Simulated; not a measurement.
# GaBi under changes of volume

One of the cells (32.238 Å³/atom); the others are scaled copies at fixed shape and fractional positions:

```
CELL_PARAMETERS angstrom
0.00000 3.18266 3.18266
3.18266 0.00000 3.18266
3.18266 3.18266 0.00000
ATOMIC_POSITIONS crystal
Bi 0.00000 0.00000 0.00000
Ga 0.75000 0.75000 0.75000
```

The cell comes from a database or a generator and needn't be the stable form of this composition.

- Program: an electronic-structure code
- Functional: PBE
- Potentials or basis: built-in PAW
- Cutoff: 420 eV (not typed: the program's choice for these potentials)
- k mesh: 7 × 7 × 7
- Occupations: fermi-dirac, width 0.05 eV
- Spin: no spin polarisation

```csv
volume (Å³/atom),energy over the lowest point (meV/atom),pressure (GPa)
30.304,44.48,4.7
30.949,27.89,3.6
31.594,15.52,2.6
32.238,7.00,1.7
32.883,1.95,0.9
33.528,0.00,0.1
34.173,?,?
```

Q: What does the run at 34.173 Å³/atom give?

A: Energy over the lowest point 0.87 meV/atom; pressure -0.5 GPa.

Worked out: A Birch-Murnaghan fit of order 3 (a polynomial in V^(-2/3)) to the other rows has its minimum at 33.64 Å³/atom, just outside them, with B0 = V·E''(V) = 36 GPa and B' = 4.2. It gives 0.90 meV/atom at 34.173 Å³/atom, against the run's 0.87, and -dE/dV = -0.6 GPa, against -0.5.

Energies are extrapolated to zero smearing.

Run times: 7 timed runs behind this (PBE single point; inputs of 2 atoms) needed 1.8 to 2.6 s of wall time each (median 2 s), on 2 threads of Intel Xeon at 2.7 GHz. Launch command: `dft run input.yaml --threads 2 --pin off --max-ram 5120MiB --backend cpu --events-out ev --progress --plain --runs-dir out`. The hosts were shared, and the program was a development build.
